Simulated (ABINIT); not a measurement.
Wanted: the native input for an ABINIT 10.8.3 (patched build) run.

| Property | Result |
| --- | --- |
| Task | equation of state |
| Functional | PBE |
| Potentials or basis | JTH PAW PBE v2.0 |
| Cutoff | 463 eV |
| k mesh | 7 × 7 × 7 |
| Occupations | fermi-dirac, width 0.05 eV |
| Spin | no spin polarisation |
| Fine-grid cutoff | 925.187 eV |
| Exchange and correlation inside the PAW spheres | full angular mesh (pawxcdev 0, this build's default; the released program takes 1) |

The system is TlBr.

```
CELL_PARAMETERS angstrom
3.98000 0.00000 0.00000
0.00000 3.98000 0.00000
0.00000 0.00000 3.98000
ATOMIC_POSITIONS crystal
Tl 0.00000 0.00000 0.00000
Br 0.50000 0.50000 0.50000
```

One way to write it, as run:

run.abi

```
# Datasets: one volume each
ndtset 7
getwfk -1
scalecart1 3*0.9795861087
scalecart2 3*0.9864848297
scalecart3 3*0.9932883884
scalecart4 3*1.0000000000
scalecart5 3*1.0066227096
scalecart6 3*1.0131594038
scalecart7 3*1.0196128224

# Pseudopotentials
pp_dirpath "./"
pseudos "Tl.GGA_PBE-JTH.xml, Br.GGA_PBE-JTH.xml"

# Structure
acell 3*1.0 Angstrom
rprim
     3.9800000000     0.0000000000     0.0000000000
     0.0000000000     3.9800000000     0.0000000000
     0.0000000000     0.0000000000     3.9800000000
ntypat 2
znucl 81 35
natom 2
typat 1 2
xred
     0.0000000000     0.0000000000     0.0000000000
     0.5000000000     0.5000000000     0.5000000000

# Plane-wave basis
ecut 17.0
pawecutdg 34.0

# k points
kptopt 1
ngkpt 7 7 7
nshiftk 1
shiftk 0.0 0.0 0.0

# Exchange and correlation
ixc 11

# Bands and occupations
nband 14
occopt 3
tsmear 0.05 eV

# SCF cycle
nstep 100
tolvrs 1.0e-9

# Output
iomode 3
prtwf 1
prtden 0
prteig 0
prtebands 0
enunit 1
```

Potentials or basis: JTH PAW PBE v2.0.

The run is started by

```sh
$ abinit run.abi > log 2>&1
```

It gave:

The equilibrium volume is 33.26 Å³/atom and the bulk modulus is 18.4 GPa. The pressure derivative of the bulk modulus is 6.5 (rough: it moves with the points fitted).

Caveat: the cutoff is too short for stress, so the log's stress isn't used; pressures at fixed basis lie under the slope of the energies.

It took 78 s on 1 thread of Arm Neoverse V1, with other jobs on the host, peak memory 0.14 GiB.
